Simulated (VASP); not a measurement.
# BP (P6_3mc) in VASP: further runs

Runs on BP. Level: PBE. Tasks: single point.

All numbers are computed with VASP 6.6.1; they aren't measurements. Logs are shortened: lines on timing, memory, paths and dates and some standing lists are left out, and cuts for length are marked.

## (1) Starting point

It takes space group P6_3mc (No. 186, hexagonal). The conventional cell has a = 3.188 Å, b = 3.188 Å, c = 5.290 Å, α = 90.00°, β = 90.00°, γ = 120.00°. B (site symmetry 3m) has 4 P at 1.96 to 1.98 Å as nearest neighbours. Around P (site symmetry 3m) lie 4 B at 1.96 to 1.98 Å.

Measurements of this composition are mostly on another form, of space group No. 216.

## (2) Single point, PBE

Input file INCAR:

```
SYSTEM = BP
ALGO = Normal
EDIFF = 1E-6
ENCUT = 520
GGA = PE
ISIF = 2
ISMEAR = 0
LASPH = .TRUE.
LCHARG = .TRUE.
LELF = .TRUE.
LREAL = .FALSE.
LVHAR = .TRUE.
LWAVE = .FALSE.
NBANDS = 16
NELM = 100
PREC = Accurate
SIGMA = 0.05
```

Input file KPOINTS:

```
k-points
0
G
  12 12 6
  0 0 0
```

Input file POSCAR:

```
BP
1.0
    3.1883156361      0.0000000000      0.0000000000
   -1.5941578181      2.7611623362      0.0000000000
    0.0000000000      0.0000000000      5.2900735300
B P
2 2
Direct
    0.6666666667      0.3333333333      0.5004073400
    0.3333333333      0.6666666667      0.0004073400
    0.6666666667      0.3333333333      0.8745926600
    0.3333333333      0.6666666667      0.3745926600
```

Potentials or basis: VASP PAW PBE potentials, release 64 (B, P).

Run with:

```bash
> cat potpaw_PBE.64/B/POTCAR potpaw_PBE.64/P/POTCAR > POTCAR
> mpirun -np 1 vasp_std > vasp.out
```

OUTCAR:

```text
SYSTEM = BP
   EDIFF = 1E-6
   ENCUT = 520
   GGA = PE
   ISIF = 2
   ISMEAR = 0
   LASPH = .TRUE.
   LREAL = .FALSE.
   NELM = 100
   PREC = Accurate

 ion  position               nearest neighbor table
   1  0.667  0.333  0.500-   4 1.96   4 1.96   4 1.96   3 1.98
   2  0.333  0.667  0.000-   3 1.96   3 1.96   3 1.96   4 1.98
   3  0.667  0.333  0.875-   2 1.96   2 1.96   2 1.96   1 1.98
   4  0.333  0.667  0.375-   1 1.96   1 1.96   1 1.96   2 1.98

  LATTYP: Found a hexagonal cell.
 ALAT       =     3.1883156361
 C/A-ratio  =     1.6592063440

  Lattice vectors:

 A1 = (   3.1883156361,   0.0000000000,   0.0000000000)
 A2 = (  -1.5941578181,   2.7611623362,   0.0000000000)
 A3 = (   0.0000000000,   0.0000000000,   5.2900735300)

Analysis of symmetry for initial positions (statically):
=====================================================================
 Subroutine PRICEL returns:
 Original cell was already a primitive cell.

 Routine SETGRP: Setting up the symmetry group for a
 hexagonal supercell.

 Subroutine GETGRP returns: Found 12 space group operations
 (whereof  6 operations were pure point group operations)
 out of a pool of 24 trial point group operations.

The static configuration has the point symmetry C_3v.
 The point group associated with its full space group is C_6v.

Analysis of symmetry for dynamics (positions and initial velocities):
=====================================================================
 Subroutine PRICEL returns:
 Original cell was already a primitive cell.

 Routine SETGRP: Setting up the symmetry group for a
 hexagonal supercell.

 Subroutine GETGRP returns: Found 12 space group operations
 (whereof  6 operations were pure point group operations)
 out of a pool of 24 trial point group operations.

The dynamic configuration has the point symmetry C_3v.
 The point group associated with its full space group is C_6v.

 Subroutine INISYM returns: Found 12 space group operations
 (whereof  6 operations are pure point group operations),
 and found     1 'primitive' translations

----------------------------------------------------------------------------------------

                                     Primitive cell

  volume of cell :      46.5709

  direct lattice vectors                    reciprocal lattice vectors
[... 80 lines left out ...]
   NGXF,Y,Z  is equivalent  to a cutoff of  25.03, 25.03, 25.14 a.u.
 SYSTEM =  BP
   PREC   = accura    normal or accurate (medium, high low for compatibility)
   ISTART =      0    job   : 0-new  1-cont  2-samecut
   ICHARG =      2    charge: 1-file 2-atom 10-const
   ISPIN  =      1    spin polarized calculation?
   LNONCOLLINEAR =      F non collinear calculations
   LSORBIT =      F    spin-orbit coupling
   LASPH  =      T    aspherical Exc in radial PAW
   ENCUT  =  520.0 eV  38.22 Ry    6.18 a.u.   5.93  5.93  9.84*2*pi/ulx,y,z
   NELM   =    100;   NELMIN=  2; NELMDL= -5     # of ELM steps
   EDIFF  = 0.1E-05   stopping-criterion for ELM
[... 8 lines left out ...]
   TEBEG  =    0.0;   TEEND  =   0.0 temperature during run
   PSTRESS=    0.0 pullay stress
   NELECT =      16.0000    total number of electrons
   NUPDOWN=      -1.0000    fix difference up-down
   EMIN   =  10.00;   EMAX   =-10.00  energy-range for DOS
   EFERMI =   0.00;   METHOD = LEGACY
   ISMEAR =     0;   SIGMA  =   0.05  broadening in eV -4-tet -1-fermi 0-gaus
   EFERMI_NEDOS =   21; number of points for ismear=-14 and -15
   IALGO  =     38    algorithm
   IMIX   =      4    mixing-type and parameters
     AMIX     =   0.40;   BMIX     =  1.00
     AMIX_MAG =   1.60;   BMIX_MAG =  1.00
  volume/ion in A,a.u.               =      11.64        78.57
  Fermi-wavevector in a.u.,A,eV,Ry     =   1.146594  2.166749 17.887292  1.314679
  Thomas-Fermi vector in A             =   2.283278
   LORBIT       =      0    0 simple, 1 ext, 2 COOP (PROOUT), +10 PAW based schemes
   GGA     = PE    functional components
   LHFCALC =     F    Hartree Fock is set to
   AEXX    =    0.0000 exact exchange contribution
   IVDW    =     0    specifies the selected vdW correction
   LEPSILON=     F    determine dielectric tensor
   LRPA    =     F    only Hartree local field effects (RPA)
 non-spin polarized calculation
 Gauss-broadening in eV      SIGMA  =   0.05
  energy-cutoff  :      520.00
  volume of cell :       46.57
 maximum number of plane-waves:      1278
 NGX is ok and might be reduce to    24
   NGX = 11   NGY = 11   NGZ = 19

 number of electron      16.0000001 magnetization

 Free energy of the ion-electron system (eV)
  ---------------------------------------------------
  ext. energy  EPLUGINS =         0.00000000
  ---------------------------------------------------
  free energy    TOTEN  =       -25.81646212 eV

  energy without entropy =      -25.81646212  energy(sigma->0) =      -25.81646212

 E-fermi :   8.0153     XC(G=0): -10.9183

 val. band max:        7.7785399972   @ k =   0.0000   0.0000   0.0000
 cond. band min:       8.8013108455   @ k =   0.3333   0.3333   0.0000
 fundamental gap:      1.0227708483
 Fermi energy:         8.0152895254

 k-point     1 :       0.0000    0.0000    0.0000
  band No.  band energies     occupation
      1      -8.0327      2.00000
      2      -4.7944      2.00000
      3      -1.6008      2.00000
      4       5.6571      2.00000
      5       5.6571      2.00000
      6       7.3378      2.00000
[... 433 lines left out ...]
      3      -0.4127      2.00000
      4       1.2136      2.00000
      5       2.2236      2.00000
      6       3.9212      2.00000
[... 8 lines left out ...]
     15      17.5381      0.00000
     16      18.0326      0.00000

 [... further k-points ...]
[... 5 lines left out ...]
  --------------------------------------------------------------------------------------
  -------------------------------------------------------------------------------------
  Total        0.4409923      0.4409923      0.3644323     -0.0000000      0.0000000      0.0000000
  in kB       15.1714335     15.1714335     12.5375448     -0.0000000      0.0000000      0.0000000
  external PRESSURE =      14.2934706 kB  Pullay stress =       0.0000000 kB

 VOLUME and BASIS-vectors are now :
 -----------------------------------------------------------------------------
  energy-cutoff  :      520.00
  volume of cell :       46.57
      direct lattice vectors                 reciprocal lattice vectors
     3.188315636  0.000000000  0.000000000     0.313645233  0.181083160  0.000000000
    -1.594157818  2.761162336  0.000000000     0.000000000  0.362166319  0.000000000
     0.000000000  0.000000000  5.290073530     0.000000000  0.000000000  0.189033289

 POSITION                                       TOTAL-FORCE (eV/Angst)
 -----------------------------------------------------------------------------------
      1.59416      0.92039      2.64719         0.000000      0.000000      0.003831
     -0.00000      1.84077      0.00215         0.000000     -0.000000      0.003831
      1.59416      0.92039      4.62666         0.000000     -0.000000     -0.003831
     -0.00000      1.84077      1.98162        -0.000000     -0.000000     -0.003831
 -----------------------------------------------------------------------------------
    total drift:                               -0.000000      0.000000     -0.000008

  FREE ENERGIE OF THE ION-ELECTRON SYSTEM (eV)
  ---------------------------------------------------
  free  energy   TOTEN  =       -25.8164621178 eV

  energy  without entropy=      -25.8164621178  energy(sigma->0) =      -25.81646212
```

OSZICAR:

```text
N       E                     dE             d eps       ncg     rms          rms(c)
DAV:   1     0.320767801695E+02    0.32077E+02   -0.68536E+03  2432   0.879E+02
DAV:   2    -0.250006055311E+02   -0.57077E+02   -0.52049E+02  3328   0.157E+02
DAV:   3    -0.272296980279E+02   -0.22291E+01   -0.22095E+01  3376   0.284E+01
DAV:   4    -0.272470908368E+02   -0.17393E-01   -0.17390E-01  2936   0.289E+00
DAV:   5    -0.272472792830E+02   -0.18845E-03   -0.18844E-03  3408   0.300E-01    0.102E+01
DAV:   6    -0.260132481258E+02    0.12340E+01   -0.12679E+00  3344   0.701E+00    0.568E+00
DAV:   7    -0.258302595740E+02    0.18299E+00   -0.42380E-01  3480   0.372E+00    0.160E+00
DAV:   8    -0.258154684008E+02    0.14791E-01   -0.40611E-02  2984   0.127E+00    0.284E-01
DAV:   9    -0.258161124597E+02   -0.64406E-03   -0.25849E-03  3256   0.327E-01    0.100E-01
DAV:  10    -0.258164118245E+02   -0.29936E-03   -0.33197E-04  2896   0.109E-01    0.362E-02
DAV:  11    -0.258164594431E+02   -0.47619E-04   -0.46343E-05  3272   0.426E-02    0.336E-02
DAV:  12    -0.258164616998E+02   -0.22567E-05   -0.48295E-06  2928   0.131E-02    0.474E-03
DAV:  13    -0.258164621178E+02   -0.41804E-06   -0.95406E-07  2400   0.607E-03
   1 F= -.25816462E+02 E0= -.25816462E+02  d E =-.119664E-13
```

stdout:

```text
POSCAR found type information on POSCAR B P
 POSCAR found :  2 types and       4 ions
 scaLAPACK will be used
 LDA part: xc-table for (Slater+PW92), standard interpolation
 POSCAR, INCAR and KPOINTS ok, starting setup
 FFT: planning ... GRIDC
 FFT: planning ... GRID_SOFT
 FFT: planning ... GRID
 WAVECAR not read
 entering main loop
```

Run time: 67 s. Hardware: 1 thread of AMD EPYC 7R43 (Zen 3), shared host; peak memory 0.15 GiB.

What came out:

```yaml
Free_energy: -25.8165 eV
Pressure: 1.4 GPa
Largest_force: 0.004 eV/Å
Band_gap_on_the_k_mesh: 1.02 eV, indirect (least direct gap 2.74 eV)
```

Forces in eV/Å, atoms in the order of the input:
```
B    0.000  0.000  0.004
B    0.000  0.000  0.004
P    0.000  0.000 -0.004
P    0.000  0.000 -0.004
```

## (3) Single point, PBE

Input file INCAR:

```
SYSTEM = BP
ALGO = Normal
EDIFF = 1E-7
ENCUT = 520
GGA = PE
ISIF = 2
ISMEAR = 0
LASPH = .True.
LCHARG = .True.
LELF = .True.
LREAL = .False.
LVHAR = .True.
LWAVE = .False.
NBANDS = 16
NELM = 100
PREC = Accurate
SIGMA = 0.05
```

Input file KPOINTS:

```
k-points
0
Gamma
  12 12 6
  0 0 0
```

POSCAR is that of step 2.

Potentials or basis: VASP PAW PBE potentials, release 64 (B, P).

Run with:

```bash
> cat potpaw_PBE.64/B/POTCAR potpaw_PBE.64/P/POTCAR > POTCAR
> mpirun -np 1 vasp_std > vasp.out
```

OUTCAR:

```text
SYSTEM = BP
   EDIFF = 1E-7
   ENCUT = 520
   GGA = PE
   ISIF = 2
   ISMEAR = 0
   LASPH = .True.
   LREAL = .False.
   NELM = 100
   PREC = Accurate

 ion  position               nearest neighbor table
   1  0.667  0.333  0.500-   4 1.96   4 1.96   4 1.96   3 1.98
   2  0.333  0.667  0.000-   3 1.96   3 1.96   3 1.96   4 1.98
   3  0.667  0.333  0.875-   2 1.96   2 1.96   2 1.96   1 1.98
   4  0.333  0.667  0.375-   1 1.96   1 1.96   1 1.96   2 1.98

  LATTYP: Found a hexagonal cell.
[... 651 lines left out ...]
     15      17.5381      0.00000
     16      18.0326      0.00000

 [... further k-points ...]
[... 5 lines left out ...]
  --------------------------------------------------------------------------------------
  -------------------------------------------------------------------------------------
  Total        0.4412910      0.4412910      0.3647474     -0.0000000      0.0000000      0.0000000
  in kB       15.1817086     15.1817086     12.5483864     -0.0000000      0.0000000      0.0000000
  external PRESSURE =      14.3039345 kB  Pullay stress =       0.0000000 kB

 VOLUME and BASIS-vectors are now :
 -----------------------------------------------------------------------------
  energy-cutoff  :      520.00
  volume of cell :       46.57
      direct lattice vectors                 reciprocal lattice vectors
     3.188315636  0.000000000  0.000000000     0.313645233  0.181083160  0.000000000
    -1.594157818  2.761162336  0.000000000     0.000000000  0.362166319  0.000000000
     0.000000000  0.000000000  5.290073530     0.000000000  0.000000000  0.189033289

 POSITION                                       TOTAL-FORCE (eV/Angst)
 -----------------------------------------------------------------------------------
      1.59416      0.92039      2.64719         0.000000     -0.000000      0.003828
     -0.00000      1.84077      0.00215        -0.000000      0.000000      0.003828
      1.59416      0.92039      4.62666         0.000000     -0.000000     -0.003828
     -0.00000      1.84077      1.98162        -0.000000      0.000000     -0.003828
 -----------------------------------------------------------------------------------
    total drift:                               -0.000000      0.000000     -0.000024

  FREE ENERGIE OF THE ION-ELECTRON SYSTEM (eV)
  ---------------------------------------------------
  free  energy   TOTEN  =       -25.8164621240 eV

  energy  without entropy=      -25.8164621240  energy(sigma->0) =      -25.81646212
```

OSZICAR:

```text
N       E                     dE             d eps       ncg     rms          rms(c)
DAV:   1     0.320767801695E+02    0.32077E+02   -0.68536E+03  2432   0.879E+02
DAV:   2    -0.250006055311E+02   -0.57077E+02   -0.52049E+02  3328   0.157E+02
DAV:   3    -0.272296980279E+02   -0.22291E+01   -0.22095E+01  3376   0.284E+01
DAV:   4    -0.272470908368E+02   -0.17393E-01   -0.17390E-01  2936   0.289E+00
DAV:   5    -0.272472792830E+02   -0.18845E-03   -0.18844E-03  3408   0.300E-01    0.102E+01
DAV:   6    -0.260132481258E+02    0.12340E+01   -0.12679E+00  3344   0.701E+00    0.568E+00
DAV:   7    -0.258302595740E+02    0.18299E+00   -0.42380E-01  3480   0.372E+00    0.160E+00
DAV:   8    -0.258154684008E+02    0.14791E-01   -0.40611E-02  2984   0.127E+00    0.284E-01
DAV:   9    -0.258161124597E+02   -0.64406E-03   -0.25849E-03  3256   0.327E-01    0.100E-01
DAV:  10    -0.258164118245E+02   -0.29936E-03   -0.33197E-04  2896   0.109E-01    0.362E-02
DAV:  11    -0.258164594431E+02   -0.47619E-04   -0.46343E-05  3272   0.426E-02    0.336E-02
DAV:  12    -0.258164616998E+02   -0.22567E-05   -0.48295E-06  2936   0.131E-02    0.474E-03
DAV:  13    -0.258164621250E+02   -0.42518E-06   -0.10255E-06  3248   0.607E-03    0.609E-03
DAV:  14    -0.258164621240E+02    0.99340E-09   -0.74560E-08  2240   0.199E-03
   1 F= -.25816462E+02 E0= -.25816462E+02  d E =-.120067E-13
```

stdout:

```text
POSCAR found type information on POSCAR B P
 POSCAR found :  2 types and       4 ions
 scaLAPACK will be used
 LDA part: xc-table for (Slater+PW92), standard interpolation
 POSCAR, INCAR and KPOINTS ok, starting setup
 FFT: planning ... GRIDC
 FFT: planning ... GRID_SOFT
 FFT: planning ... GRID
 WAVECAR not read
 entering main loop
```

It took 75 s on 1 thread of AMD EPYC 7R43 (Zen 3), shared host; peak memory 0.14 GiB.

Results:

```yaml
Free_energy: -25.8165 eV
Pressure: 1.4 GPa
Largest_force: 0.004 eV/Å
Band_gap_on_the_k_mesh: 1.02 eV, indirect (least direct gap 2.74 eV)
```

Forces on the atoms (eV/Å):
```
B    0.000  0.000  0.004
B    0.000  0.000  0.004
P    0.000  0.000 -0.004
P    0.000  0.000 -0.004
```

Levels at points of the mesh, in eV from the valence-band top:
```
           k point  band 4  band 5  band 6  band 7  band 8  band 9  band 10  band 11  band 12  band 13
(0.00, 0.00, 0.00)   -2.12   -2.12   -0.44    0.00    0.00    2.74     2.74     3.19     3.21     5.77
(0.50, 0.00, 0.00)   -7.28   -6.43   -4.36   -4.24   -2.08    1.18     3.76     4.47     4.73     6.41
(0.00, 0.00, 0.50)   -5.26   -1.29   -1.29   -1.29   -1.29    3.70     3.70     4.15     4.15     4.15
(0.50, 0.00, 0.50)   -9.05   -3.46   -3.46   -3.34   -3.34    2.17     2.17     2.69     2.69     7.81
```
